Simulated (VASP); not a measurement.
A run of VASP 6.6.1 is set up as follows.

Contents of INCAR:

```
SYSTEM = H8N2O
PREC = Accurate ; ENCUT = 520
EDIFF = 1E-8 ; ISMEAR = -1
SIGMA = 0.02 ; LREAL = Auto
LASPH = .TRUE. ; NELM = 100
ALGO = Fast ; ISIF = 2
LWAVE = .FALSE. ; LCHARG = .FALSE.
GGA = RP ; LEFG = .TRUE.
NBANDS = 76
```

Contents of KPOINTS:

```
Automatic mesh
0
G
  3 5 3
  0 0 0
```

File POSCAR:

```
H8N2O
1.0
    8.8243050000      0.0000000000      0.0000000000
    0.0000000000      4.4434970000      0.0000000000
    0.0000000000      0.0000000000      8.7588020000
H N O
32 8 4
Direct
    0.8534650000      0.2500000000      0.3003130000
    0.8310130000      0.5502630000      0.4983580000
    0.5875300000      0.5654150000      0.3696410000
    0.5684510000      0.2500000000      0.5843580000
    0.5875300000      0.9345850000      0.3696410000
    0.8310130000      0.9497370000      0.4983580000
    0.6818380000      0.2500000000      0.1711400000
    0.0195310000      0.2500000000      0.4261950000
    0.3534650000      0.2500000000      0.1996870000
    0.1818380000      0.2500000000      0.3288600000
    0.0875300000      0.5654150000      0.1303590000
    0.3310130000      0.5502630000      0.0016420000
    0.0684510000      0.2500000000      0.9156420000
    0.5195310000      0.2500000000      0.0738050000
    0.3310130000      0.9497370000      0.0016420000
    0.0875300000      0.9345850000      0.1303590000
    0.1465350000      0.7500000000      0.6996870000
    0.1689870000      0.4497370000      0.5016420000
    0.4124700000      0.4345850000      0.6303590000
    0.9804690000      0.7500000000      0.5738050000
    0.1689870000      0.0502630000      0.5016420000
    0.4124700000      0.0654150000      0.6303590000
    0.4315490000      0.7500000000      0.4156420000
    0.3181620000      0.7500000000      0.8288600000
    0.6465350000      0.7500000000      0.8003130000
    0.6689870000      0.0502630000      0.9983580000
    0.9315490000      0.7500000000      0.0843580000
    0.8181620000      0.7500000000      0.6711400000
    0.6689870000      0.4497370000      0.9983580000
    0.4804690000      0.7500000000      0.9261950000
    0.9124700000      0.0654150000      0.8696410000
    0.9124700000      0.4345850000      0.8696410000
    0.6363580000      0.2500000000      0.0621790000
    0.1363580000      0.2500000000      0.4378210000
    0.3636420000      0.7500000000      0.9378210000
    0.8636420000      0.7500000000      0.5621790000
    0.4780000000      0.2500000000      0.6576370000
    0.9780000000      0.2500000000      0.8423630000
    0.5220000000      0.7500000000      0.3423630000
    0.0220000000      0.7500000000      0.1576370000
    0.7930880000      0.2500000000      0.3938690000
    0.2930880000      0.2500000000      0.1061310000
    0.2069120000      0.7500000000      0.6061310000
    0.7069120000      0.7500000000      0.8938690000
```

Potentials or basis: VASP PAW PBE potentials, release 64 (H, N, O).

Launch:

```sh
$ cat potpaw_PBE.64/H/POTCAR potpaw_PBE.64/N/POTCAR potpaw_PBE.64/O/POTCAR > POTCAR
$ mpirun -np 1 vasp_std > vasp.out
```

Problem. What does it give for the largest force?

Solution. 0.305 eV/Å.

Problem. What does it give for the pressure?

Solution. 0.4 GPa.

Problem. What does it give for the band gap on the k mesh?

Solution. 4.15 eV, indirect (least direct gap 4.29 eV).

Forces in eV/Å, atoms in the order of the input:
```
H   -0.162  0.000  0.228
H    0.088  0.234  0.058
H   -0.101  0.281 -0.061
H   -0.134  0.000  0.078
H   -0.101 -0.281 -0.061
H    0.088 -0.234  0.058
H   -0.088  0.000 -0.239
H    0.088  0.000  0.071
H   -0.162  0.000 -0.228
H   -0.088  0.000  0.239
H   -0.101  0.281  0.061
H    0.088  0.234 -0.058
H   -0.134  0.000 -0.078
H    0.088  0.000 -0.071
H    0.088 -0.234 -0.058
H   -0.101 -0.281  0.061
H    0.162  0.000 -0.228
H   -0.088 -0.234 -0.058
H    0.101 -0.281  0.061
H   -0.088  0.000 -0.071
H   -0.088  0.234 -0.058
H    0.101  0.281  0.061
H    0.134  0.000 -0.078
H    0.088  0.000  0.239
H    0.162  0.000  0.228
H   -0.088  0.234  0.058
H    0.134  0.000  0.078
H    0.088  0.000 -0.239
H   -0.088 -0.234  0.058
H   -0.088  0.000  0.071
H    0.101  0.281 -0.061
H    0.101 -0.281 -0.061
N    0.251  0.000 -0.132
N    0.251  0.000  0.132
N   -0.251  0.000  0.132
N   -0.251  0.000 -0.132
N   -0.111  0.000 -0.097
N   -0.111  0.000  0.097
N    0.111  0.000  0.097
N    0.111  0.000 -0.097
O    0.055  0.000 -0.028
O    0.055  0.000  0.028
O   -0.055  0.000  0.028
O   -0.055  0.000 -0.028
```

Caveat: the PAW data sets were made with another functional, which shifts forces and pressure a little; an odd mesh through Γ misses points on the zone boundary, where band edges often lie.

Time and hardware: the VASP run behind this (44 atoms in its input) took 12 min (wall time) on one MPI rank of Intel Xeon Platinum 8259CL (Skylake/Cascade Lake). The host was shared with other jobs.
